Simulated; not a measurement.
# MnAu (Pm-3m): a series of runs

One crystal, MnAu, is run at these levels: HSE06; tasks: single point, equation of state.

Everything below comes from runs of the program. Logs are shortened: lines on timing, memory, paths and dates and some standing lists are left out, and cuts for length are marked.

### Step 1. The structure

Symmetry: Pm-3m, No. 221, cubic system. The conventional cell has a = 3.208 Å, b = 3.208 Å, c = 3.208 Å, α = 90.00°, β = 90.00°, γ = 90.00°. Au (site symmetry m-3m) has 8 Mn at 2.78 Å as nearest neighbours. Mn (site symmetry m-3m) is surrounded by 8 Au at 2.78 Å.

The cell comes from a database or a generator and needn't be the stable form of this composition.

### Step 2. Single point, HSE06, collinear spin, ferromagnetic start, 15.51 Å³/atom (volume scaled by 0.94)

File input:

```
crystal:
  lattice:
    - [3.1422752455, 0.0, 0.0]
    - [0.0, 3.1422752455, 0.0]
    - [0.0, 0.0, 3.1422752455]
  atoms:
    - { symbol: Au, position: [0.0, 0.0, 0.0] }
    - { symbol: Mn, position: [0.5, 0.5, 0.5], spin: 4.0 }
hamiltonian:
  xc: hse06
  pseudopotentials: { kind: paw }
magnetization:
  spin_polarized: true
kpoints:
  mp_grid: { grid: [6, 6, 6] }
scf:
  occupations: { method: fermi_dirac, width: 0.05 }
output:
  forces: true
  stress: true
  eigenvalues: true
```

Potentials or basis: built-in PAW.

What it wrote:

```text
Warning: output.stress: scf.convergence.dr2_threshold = 1e-7 eV (the SCF's general default) is looser than the 2e-10 eV advised for a printed stress (1e-10 eV for each atom of the cell: 2). What an SCF threshold leaves in a stress goes as its square root, and in the free energy as the threshold itself, and one threshold admits the most on a small cell: of the crystals measured, under no hybrid functional and no lock of the moments, on runs that ended without the residual-converged pass, on stresses that held no estimate of that error, the worst erred by over 100 MPa in a component at 1e-7 eV an atom and by under 5 at 1e-10. Set scf.convergence.dr2_threshold to 2e-10 eV or tighter. The threshold is an SCF's pass mark: one that does not reach it within its budget of iterations ends unconverged, or closes short of it on a stop that the run arms, and scf.convergence.dr2_threshold's page says what that costs each kind of run
Warning: output.stress: scf.exx.energy_threshold = 1e-6 eV is looser than the 2e-8 eV advised for a stress under a hybrid functional (1e-8 eV for each atom of the cell: 2). Every SCF of the exchange loop can meet its threshold on dr2 while the loop round them stops early: no threshold on dr2 bounds what that leaves in the stress. Set scf.exx.energy_threshold to 2e-8 eV or tighter. The threshold is the loop's pass mark: a loop that does not reach it within its budget of cycles ends unconverged, and scf.exx.energy_threshold's page has the law
GPUs: using 1 of 1 available (devices: 1).
Engine: dft, x86_64-unknown-linux-gnu
Pseudopotentials: kind: paw
Pseudopotential: Au, paw, valence charge 19, recommended cutoff 420 eV (normal), Au.paw
Pseudopotential: Mn, paw, valence charge 15, recommended cutoff 420 eV (normal), Mn.paw
Functional definition: HSE06
  parameter a = 0.25
  parameter omega = 0.11/bohr
  exchange = pbe_x - a*pbe_x_sr(omega) + a*exact_x_sr(omega)
  correlation = pbe_c
device memory: the entry about to start is reckoned to put 0.9 GiB on a device that reports 66.3 GiB free (of which the cap on the GPU budget leaves the run 18.0 GiB)
GPU FFT provider: cuFFT
GPU libraries: cuBLAS 13.8.2, cuFFT 12.4.0, cuSOLVER 12.3.4
Crystal: 2 atoms, lattice volume = 31.026 Å³
Basis set: ecut = 420 eV, 619 PW (Γ), exchange–correlation on 48×48×48 points (8 copies of the dense FFT grid, shifted against one another)
Bands: 23, of which v1, the nominal top of the filled ones, is band 17 counted from 1 (16 counted from 0)
Symmetry: 48 space group operations
Space group: Pm-3m (ITA 221), of the structure as read, at distance tolerance 3.1e-5 Å
Magnetic group: BNS 221.92 (UNI 1594), of the structure as read, at distance tolerance 3.1e-5 Å
k-points: 20 of 216
Non-local potential: Au, projectors of the file, l = 0: 3, l = 1: 2, l = 2: 2, l = 3: 1
Non-local potential: Mn, projectors of the file, l = 0: 3, l = 1: 2, l = 2: 3, l = 3: 1
PAW form: soft (Blöchl's): semilocal exchange-correlation on the pseudo side does not see the compensation charge
PAW frozen core: Au, regenerated for the run's functional, and the local potential with it (the file was generated under x = pbe(κ = 0.804, μ = 0.2195149727645171), c = pbe(β = 0.06672455060314922))
PAW frozen core: Mn, regenerated for the run's functional, and the local potential with it (the file was generated under x = pbe(κ = 0.804, μ = 0.2195149727645171), c = pbe(β = 0.06672455060314922))
PAW one-centre angular grid: Au, 590 points (default); XC on 64 Gauss nodes
PAW one-centre angular grid: Mn, 590 points (default); XC on 64 Gauss nodes
Initial density: superposition of atomic densities (chi_scale 0.1, normalization cell, long waves kept (reshape's long-wave potential 0.00 eV rms))
Starting moments: Σ|m| = 4 μB on 1 of 2 sites
Initial wavefunctions: pseudopotential atomic-orbital guess
[... 71 lines left out ...]
SCF 4 converged in 3 iterations: F = -17050.897850 eV  dr2 = 1.13e-9
  Residual-converged pass: ⟨swp⟩=2.2  Hψ=1260  notcnv=0  max |occ|·‖R‖ = 2.4e-6 eV (tolerance 2.4e-6 eV)  dr2=1.13e-9  dr2_m=2.22e-9  dr2_onsite=1.88e-9  max |Δocc| = 8.1e-14
hybrid outer 3: dexx = +2.861e-8 eV, tail = 1.07e-8 eV, Δε = 6.40e-4 eV (about 1.36e-4 eV left of the loop's levels), ΔF = 1.34e-27 eV/Å (tail 5.36e-28)
this state was not tested for a lower state beside it, because the functional holds exact exchange (a hybrid, or Hartree-Fock), whose exchange loop this test does not read (fock_operator); the stability check (scf.self_checks: high) cannot read this state: a pseudopotential is PAW: the check reads norm-conserving sets alone
hybrid SCF converged: 3 outer / 15 inner (+14 warm-up), last move |dexx| = 2.86e-8 eV, tail = 1.07e-8 eV
Magnetization: 4.4742 μB (19.2371 up, 14.7629 down)
Absolute magnetization: 4.6675 μB (∫|ρ↑−ρ↓|, with the PAW one-centre terms)
Spin contamination: 0.2005 ħ² per cell (⟨S²⟩ above its minimum at these occupations)
Per-site moments (μB) at R_I (Å): [(0.08010989210961666, 1.1225322026679683), (4.3148783672912545, 1.1225322026679683)]
Free energy (F): -17050.897850 eV
Frozen-core exchange: fock
Harris-Foulkes:  -17050.897850 eV  (|F-HF|=9.46e-11)
Internal energy: -17050.891919 eV  (E = F + TS)
E sigma→0 (E₀):  -17050.894885 eV
Entropy (-TS):   -0.005931 eV (-2.966 meV/atom)
Fermi energy:    19.333607 eV
--- Per-component energies (eV) ---
  E_band       = -526.809463
  E_kinetic    = 907.128389
  E_local      = -3559.387167  (includes V_loc(G=0)·N_el)
  E_nonlocal   = 325.283996
  E_hartree    = 1491.703896
  E_xc         = -272.709085
  E_vxc        = -333.013552  (∫ρ·V_xc dr)
  E_exx        = -137.533641  (= α·E_x^exact, valence–valence)
  E_paw        = -10946.321437  (= ΣΔE_a)
  E_vpaw       = -575.165129  (= ΣTr[D̂ρ^β])
  E_aug_tail   = 0.001496  (compensation charges beyond the density's cutoff)
  E_ewald      = -4856.956760
  E_core_change = -2.101605  (= ΣΔE_core)
  E_smearing   = -0.005931  (= −TS)
  E_closure    = -0.000000  (closes the sum)
  Σ components = -17050.897850   (vs F -17050.897850, Δ=0.00e0)
--- Forces (eV/Å), atoms counted from 1 ---
  atom   1  Au     0.00000000     0.00000000    -0.00000000
  atom   2  Mn    -0.00000000     0.00000000    -0.00000000
  max |Σ_I F_I| component: 9.42e-28 eV/Å
--- Stress (GPa, compression-positive) ---
       15.184622       0.000000       0.000000
        0.000000      15.184622       0.000000
       -0.000000       0.000000      15.184622
  P = ⅓ Tr σ = 15.1846 GPa (151.846 kbar)
--- Band table (eV; the first three rows and the last of 40) ---
  k-point 0 ↑: bands = ["-91.9895", "-68.9305", "-42.1636", "-42.1636", "-42.1636", "-36.2970", "-36.2970", "-36.2970", "7.8056", "10.5195", "10.5195", "12.7255", "12.7255", "12.7255", "14.3751", "14.3751", "15.5189", "15.5189", "15.5189", "25.7414", "25.7414", "25.7414", "32.4712"]
  k-point 1 ↑: bands = ["-91.9893", "-68.9299", "-42.1753", "-42.1621", "-42.1621", "-36.3061", "-36.2969", "-36.2969", "8.3650", "10.7344", "10.8309", "12.7233", "12.7233", "12.8938", "14.1229", "14.4780", "15.0465", "15.0465", "15.3173", "23.0850", "26.8355", "26.8355", "32.7400"]
  k-point 2 ↑: bands = ["-91.9888", "-68.9287", "-42.1983", "-42.1591", "-42.1591", "-36.3243", "-36.2969", "-36.2969", "9.7595", "11.3089", "11.5888", "12.7802", "12.7802", "13.3605", "13.4716", "14.1764", "14.1764", "14.7840", "14.8042", "19.0881", "29.4926", "29.4926", "32.1087"]
  k-point 19 ↓: bands = ["-91.8704", "-63.0484", "-42.0436", "-42.0436", "-42.0436", "-29.9847", "-29.9847", "-29.9847", "11.6475", "11.6475", "11.6475", "14.9248", "14.9248", "17.8520", "17.8520", "17.8520", "23.0370", "23.3486", "23.3486", "27.1458", "27.6219", "27.6219", "27.6219"]
```

It took 22 s on 1 × NVIDIA H100 80GB HBM3 with 2 threads of AMD EPYC 7R13 (Zen 3), shared host; peak memory 2.2 GiB.

What came out:

- Free energy: -17050.8979 eV
- Pressure: 15.2 GPa
- Band gap on the k mesh: none (metal or under the smearing width)
- Net moment: 4.47 μB per cell
- Absolute moment: 4.67 μB per cell
- Site moments: Au +0.08; Mn +4.31 μB

Caveat: the magnetic or orbital state may not be the lowest; the PAW data sets come from PBE, with cores solved anew for the run's functional, which leaves a small shift of forces and pressure; the thresholds are loose for stress.

### Step 3. Single point, HSE06, collinear spin, ferromagnetic start, 15.84 Å³/atom (volume scaled by 0.96)

Changes to input since step 2:

```diff
@@ -2,5 +2,5 @@
   lattice:
-    - [3.1422752455, 0.0, 0.0]
-    - [0.0, 3.1422752455, 0.0]
-    - [0.0, 0.0, 3.1422752455]
+    - [3.1644046735, 0.0, 0.0]
+    - [0.0, 3.1644046735, 0.0]
+    - [0.0, 0.0, 3.1644046735]
   atoms:
```

Potentials or basis: built-in PAW.

Run time: 26 s. Hardware: 1 × NVIDIA H100 80GB HBM3 with 2 threads of AMD EPYC 7R13 (Zen 3), shared host; peak memory 2.4 GiB.

Results (log left out):

* Free energy: -17050.9527 eV
* Pressure: 11.5 GPa
* Band gap on the k mesh: none (metal or under the smearing width)
* Net moment: 4.49 μB per cell
* Absolute moment: 4.69 μB per cell
* Site moments: Au +0.07; Mn +4.34 μB

Caveat: the magnetic or orbital state may not be the lowest; the PAW data sets come from PBE, with cores solved anew for the run's functional, which leaves a small shift of forces and pressure; the thresholds are loose for stress.

### Step 4. Single point, HSE06, collinear spin, ferromagnetic start, 16.17 Å³/atom (volume scaled by 0.98)

Changes to input since step 3:

```diff
@@ -2,5 +2,5 @@
   lattice:
-    - [3.1644046735, 0.0, 0.0]
-    - [0.0, 3.1644046735, 0.0]
-    - [0.0, 0.0, 3.1644046735]
+    - [3.1862288437, 0.0, 0.0]
+    - [0.0, 3.1862288437, 0.0]
+    - [0.0, 0.0, 3.1862288437]
   atoms:
```

Wall time 28 s (1 × NVIDIA H100 80GB HBM3 with 2 threads of AMD EPYC 7R13 (Zen 3), shared host); peak memory 2.4 GiB.

Results (log left out):

```yaml
Free_energy: -17050.9932 eV
Pressure: 8.2 GPa
Band_gap_on_the_k_mesh: none (metal or under the smearing width)
Net_moment: 4.50 μB per cell
Absolute_moment: 4.71 μB per cell
Site_moments: Au +0.06; Mn +4.36 μB
```

Caveat: the magnetic or orbital state may not be the lowest; the PAW data sets come from PBE, with cores solved anew for the run's functional, which leaves a small shift of forces and pressure; the thresholds are loose for stress.

### Step 5. Single point, HSE06, collinear spin, ferromagnetic start, 16.50 Å³/atom

Changes to input since step 4:

```diff
@@ -2,5 +2,5 @@
   lattice:
-    - [3.1862288437, 0.0, 0.0]
-    - [0.0, 3.1862288437, 0.0]
-    - [0.0, 0.0, 3.1862288437]
+    - [3.20775807, 0.0, 0.0]
+    - [0.0, 3.20775807, 0.0]
+    - [0.0, 0.0, 3.20775807]
   atoms:
```

It took 29 s on 1 × NVIDIA H100 80GB HBM3 with 2 threads of AMD EPYC 7R13 (Zen 3), shared host; peak memory 2.3 GiB.

It converged, with:

```
Free energy            : -17051.0209 eV
Pressure               : 5.2 GPa
Band gap on the k mesh : none (metal or under the smearing width)
Net moment             : 4.50 μB per cell
Absolute moment        : 4.72 μB per cell
Site moments           : Au +0.06; Mn +4.38 μB
```

Caveat: the magnetic or orbital state may not be the lowest; the PAW data sets come from PBE, with cores solved anew for the run's functional, which leaves a small shift of forces and pressure; the thresholds are loose for stress.

### Step 6. Single point, HSE06, collinear spin, ferromagnetic start, 16.83 Å³/atom (volume scaled by 1.02)

Changes to input since step 5:

```diff
@@ -2,5 +2,5 @@
   lattice:
-    - [3.20775807, 0.0, 0.0]
-    - [0.0, 3.20775807, 0.0]
-    - [0.0, 0.0, 3.20775807]
+    - [3.22900212, 0.0, 0.0]
+    - [0.0, 3.22900212, 0.0]
+    - [0.0, 0.0, 3.22900212]
   atoms:
```

Potentials or basis: built-in PAW.

It took 40 s on 1 × NVIDIA H100 80GB HBM3 with 2 threads of AMD EPYC 7R13 (Zen 3), shared host; peak memory 2.4 GiB.

The run converged. Its results:

* Free energy: -17051.0369 eV
* Pressure: 2.6 GPa
* Band gap on the k mesh: none (metal or under the smearing width)
* Net moment: 4.51 μB per cell
* Absolute moment: 4.73 μB per cell
* Site moments: Au +0.05; Mn +4.40 μB

Caveat: the magnetic or orbital state may not be the lowest; the PAW data sets come from PBE, with cores solved anew for the run's functional, which leaves a small shift of forces and pressure; the thresholds are loose for stress.

### Step 7. Single point, HSE06, collinear spin, ferromagnetic start, 17.16 Å³/atom (volume scaled by 1.04)

Changes to input since step 6:

```diff
@@ -2,5 +2,5 @@
   lattice:
-    - [3.22900212, 0.0, 0.0]
-    - [0.0, 3.22900212, 0.0]
-    - [0.0, 0.0, 3.22900212]
+    - [3.2499702538, 0.0, 0.0]
+    - [0.0, 3.2499702538, 0.0]
+    - [0.0, 0.0, 3.2499702538]
   atoms:
```

Run time: 27 s. Hardware: 1 × NVIDIA H100 80GB HBM3 with 2 threads of AMD EPYC 7R13 (Zen 3), shared host; peak memory 2.4 GiB.

The run converged. Its results:

```
Free energy            : -17051.0427 eV
Pressure               : 0.2 GPa
Band gap on the k mesh : none (metal or under the smearing width)
Net moment             : 4.51 μB per cell
Absolute moment        : 4.75 μB per cell
Site moments           : Au +0.04; Mn +4.42 μB
```

Caveat: the magnetic or orbital state may not be the lowest; the PAW data sets come from PBE, with cores solved anew for the run's functional, which leaves a small shift of forces and pressure; the thresholds are loose for stress.

### Step 8. Single point, HSE06, collinear spin, ferromagnetic start, 17.49 Å³/atom (volume scaled by 1.06)

Changes to input since step 7:

```diff
@@ -2,5 +2,5 @@
   lattice:
-    - [3.2499702538, 0.0, 0.0]
-    - [0.0, 3.2499702538, 0.0]
-    - [0.0, 0.0, 3.2499702538]
+    - [3.2706712594, 0.0, 0.0]
+    - [0.0, 3.2706712594, 0.0]
+    - [0.0, 0.0, 3.2706712594]
   atoms:
```

It took 34 s on 1 × NVIDIA H100 80GB HBM3 with 2 threads of AMD EPYC 7R13 (Zen 3), shared host; peak memory 2.4 GiB.

Results (log left out):

```
Free energy            : -17051.0395 eV
Pressure               : -1.8 GPa
Band gap on the k mesh : none (metal or under the smearing width)
Net moment             : 4.51 μB per cell
Absolute moment        : 4.76 μB per cell
Site moments           : Au +0.03; Mn +4.43 μB
```

Caveat: the magnetic or orbital state may not be the lowest; the PAW data sets come from PBE, with cores solved anew for the run's functional, which leaves a small shift of forces and pressure; the thresholds are loose for stress.

### Step 9. Equation of state, HSE06, collinear spin, ferromagnetic start

Potentials or basis: built-in PAW.

No new run: the results of the series are fitted here.

What came out:

| Property | Result |
| --- | --- |
| Equilibrium volume | 17.20 Å³/atom |
| Bulk modulus | 114 GPa |
| Pressure derivative of the bulk modulus | 5.0 (rough: it moves with the points fitted) |

Energy against volume, from the lowest point:
| volume (Å³/atom) | energy (meV/atom) |
| --- | --- |
| 15.513 | 72.40 |
| 15.843 | 44.96 |
| 16.173 | 24.72 |
| 16.503 | 10.88 |
| 16.834 | 2.89 |
| 17.164 | 0.00 |
| 17.494 | 1.60 |

Caveat: the magnetic or orbital state may not be the lowest; the PAW data sets were made with another functional, which shifts forces and pressure a little. The run has no spin-orbit coupling, so splittings on Au are missing.
